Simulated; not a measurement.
## NbW: equation of state with PBE

Crystal: NbW.

```
CELL_PARAMETERS angstrom
1.61743 -2.27363 0.00000
1.61743 2.27363 0.00000
0.00000 0.00000 4.59849
ATOMIC_POSITIONS crystal
W 0.50000 0.50000 0.50000
Nb 0.00000 0.00000 0.00000
```

The cell comes from a database or a generator and needn't be the stable form of this composition.

```json
{
 "Program": "unnamed code",
 "Task": "equation of state",
 "Functional": "PBE",
 "Potentials or basis": "all-electron LAPW, scalar-relativistic",
 "Basis error allowed": "0.0005 eV/atom",
 "k mesh": "10 × 10 × 6",
 "Occupations": "fermi-dirac, width 0.05 eV",
 "Spin": "no spin polarisation"
}
```

```json
{
 "Equilibrium volume": "16.95 Å³/atom",
 "Bulk modulus at fixed shape and positions": "232 GPa",
 "Pressure derivative of the bulk modulus": "4.1"
}
```

Energy against volume, from the lowest point:
```
volume (Å³/atom)  energy (meV/atom)
          15.896              53.02
          16.234              23.57
          16.572               6.29
          16.911               0.00
          17.249               3.63
          17.587              16.21
          17.925              36.89
```

All runs of the series together: 5.8 min on 1 thread of Intel(R) Xeon(R) Platinum 8488C (Sapphire Rapids), with other jobs on the host.

Caveat: the cell was scaled at fixed shape and fractional positions, which overstates the stiffness of a crystal with free parameters, most of all of layers and chains. Spin-orbit coupling is left out, which matters for the levels of W.
